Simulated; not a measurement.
**Several inputs for CaB2H10O9**

Cell: an entry of the Crystallography Open Database (COD), ions relaxed with PBE at fixed cell.

Space group P-1 (No. 2); a = 6.5250, b = 7.8450, c = 8.1240 Å, α = 68.81°, β = 68.38°, γ = 73.44°.

| site | Wyckoff | site symmetry | x | y | z |
| --- | --- | --- | --- | --- | --- |
| Ca | 2i | 1 | 0.4044 | 0.9978 | 0.7651 |
| B3 | 2i | 1 | 0.3765 | 0.6792 | 0.1579 |
| B5 | 2i | 1 | 0.1506 | 0.0019 | 0.2073 |
| H7 | 2i | 1 | 0.1014 | 0.0750 | 0.5579 |
| H9 | 2i | 1 | 0.9931 | 0.1769 | 0.0073 |
| H11 | 2i | 1 | 0.9095 | 0.7699 | 0.7008 |
| H13 | 2i | 1 | 0.3238 | 0.6012 | 0.9602 |
| H15 | 2i | 1 | 0.3500 | 0.7498 | 0.5771 |
| H17 | 2i | 1 | 0.5884 | 0.6739 | 0.6043 |
| H19 | 2i | 1 | 0.2904 | 0.3061 | 0.9522 |
| H21 | 2i | 1 | 0.8759 | 0.4800 | 0.6943 |
| H23 | 2i | 1 | 0.1920 | 0.5684 | 0.5242 |
| H25 | 2i | 1 | 0.2345 | 0.5076 | 0.7266 |
| O27 | 2i | 1 | 0.3477 | 0.8542 | 0.1944 |
| O29 | 2i | 1 | 0.0681 | 0.0583 | 0.6908 |
| O31 | 2i | 1 | 0.1461 | 0.1185 | 0.0156 |
| O33 | 2i | 1 | 0.1979 | 0.1122 | 0.3026 |
| O35 | 2i | 1 | 0.2949 | 0.7162 | 0.9965 |
| O37 | 2i | 1 | 0.2610 | 0.5345 | 0.3195 |
| O39 | 2i | 1 | 0.3810 | 0.4060 | 0.8802 |
| O41 | 2i | 1 | 0.4886 | 0.7920 | 0.5564 |
| O43 | 2i | 1 | 0.1342 | 0.5897 | 0.6496 |

One atom of each set is listed.

Reference run. Computed with an electronic-structure code: DFT, PBE, plane waves and PAW, scalar-relativistic, 420 eV cutoff, Γ-centred 4×4×4 k-points, Fermi–Dirac smearing 0.02 eV.

It gives V_zz (10²¹ V/m²) O41 -12.08 (η 0.84), H21 3.61 (η 0.08), Ca -2.51 (η 0.57), among others. Each of these runs changes the input as listed (caps on SCF iterations aside):

A. scf.occupations.method: fermi_dirac → methfessel_paxton; scf.occupations.width: 0.02 → 0.15; scf.mixing.preconditioner: not typed → kerker
B. total_charge: not typed → -1

Problem. How does each run end, and how far do the gradients move?

Solution. 

| run | O41 V_zz (η) | H21 V_zz (η) | Ca V_zz (η) | largest change of a gradient tensor, all atoms | note |
| --- | --- | --- | --- | --- | --- |
| A | -12.08 (0.84) | 3.61 (0.08) | -2.51 (0.57) | 0.00 | converged |
| B | -11.75 (0.87) | 3.57 (0.09) | -2.34 (0.50) | 0.40 | converged; cell charge -1 on a uniform background; no gap left; odd number of electrons without spin polarisation |

Run B moves them most, on O33 (V_zz from 10.50 to 10.13); against its own size the tensor moves most on Ca among sites above 0.3 (by 0.29, V_zz from -2.51 to -2.34).

On the reference run: The lattice is static: at room temperature water may turn and average the couplings of its hydrogen. The entry's hydrogen positions were far off; the other atoms hardly move on relaxation.

Timing: 3 timed runs behind this (inputs of 44 atoms) took 6.4 to 27 min of wall time each, on one thread of Arm Neoverse N1. Launch command: `dft run input.yaml --threads 1 --pin off --max-ram 3072MiB --backend cpu --events-out ev --progress --plain --runs-dir out`. The hosts were shared, so the times are rough. The program was a development build.
